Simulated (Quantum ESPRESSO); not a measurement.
Here is a Quantum ESPRESSO 7.5 calculation.

Contents of run.py:

```python
import numpy as np
from ase.calculators.espresso import Espresso, EspressoProfile
import spglib
from ase import Atoms
from ase.io import read

atoms = read('TiSeS.cif')
cell, pos, num = spglib.standardize_cell((atoms.cell[:], atoms.get_scaled_positions(), atoms.numbers), to_primitive=True, symprec=1e-4)
atoms = Atoms(numbers=num, cell=cell, scaled_positions=pos, pbc=True)

input_data = {
    'control': {'calculation': 'scf', 'prefix': 'pwscf', 'outdir': './tmp', 'tprnfor': True, 'tstress': True, 'disk_io': 'nowf'},
    'system': {'ecutwfc': 45.0, 'ecutrho': 360.0, 'nbnd': 19, 'occupations': 'smearing', 'smearing': 'fd', 'degauss': 0.00367493},
    'electrons': {'conv_thr': 6e-10, 'electron_maxstep': 120, 'mixing_beta': 0.5},
}
pseudopotentials = {'S': 's_pbesol_v1.4.uspp.F.UPF', 'Se': 'se_pbesol_v1.uspp.F.UPF', 'Ti': 'ti_pbesol_v1.4.uspp.F.UPF'}
profile = EspressoProfile(command='mpirun -n 2 pw.x -nk 2', pseudo_dir='pseudo')
dft = Espresso(profile=profile, input_data=input_data, pseudopotentials=pseudopotentials, kpts=(9, 9, 5), koffset=(0, 0, 0))
atoms.calc = dft

print(f'energy {atoms.get_potential_energy():.8f} eV')
print('forces (eV/A)')
print(np.round(atoms.get_forces(), 6))
print('stress (eV/A^3, Voigt)')
print(np.round(atoms.get_stress(), 8))
print(f'Fermi level {dft.get_fermi_level():.4f} eV')
```

The input TiSeS.cif:

```cif
data_TiSeS
_cell_length_a 3.48826798
_cell_length_b 3.48826798
_cell_length_c 6.18189375
_cell_angle_alpha 90.00000000
_cell_angle_beta 90.00000000
_cell_angle_gamma 120.00000000
_space_group_name_H-M_alt 'P3m1'
_space_group_name_Hall 'P 3 -2"'
_space_group_IT_number 156
loop_
_space_group_symop_operation_xyz
'x,y,z'
'-y,x-y,z'
'-x+y,-x,z'
'-y,-x,z'
'-x+y,y,z'
'x,x-y,z'
loop_
_atom_site_label
_atom_site_type_symbol
_atom_site_symmetry_multiplicity
_atom_site_Wyckoff_symbol
_atom_site_fract_x
_atom_site_fract_y
_atom_site_fract_z
_atom_site_occupancy
Se1 Se 1 c 0.6666666667 0.3333333333 0.2432106800 1
Ti1 Ti 1 b 0.3333333333 0.6666666667 0.9859768000 1
S1 S 1 a 0.0000000000 0.0000000000 0.7708135100 1
```

Potentials or basis: GBRV 1.5 PBEsol.

Command:

```bash
$ OMP_NUM_THREADS=1 python run.py
```

**Question.** What does it give for the pressure?

**Answer.** -2.8 GPa.

**Question.** Predict the band gap on the k mesh.

**Answer.** None (metal or under the smearing width).

**Question.** Predict the largest force.

**Answer.** 0.160 eV/Å.

Stress tensor (GPa, compression positive):
```
-3.60  0.00  0.00
 0.00 -3.60  0.00
 0.00  0.00 -1.16
```

Caveat: this functional lacks dispersion, which binds the layers, so the pressure and a relaxed spacing across them are unreliable.

The PBEsol single point behind this (3 atoms in its input) needed 36 s of wall time on 2 MPI ranks of Intel Xeon Platinum 8259CL (Skylake/Cascade Lake). The host was shared with other jobs, which can slow a run.
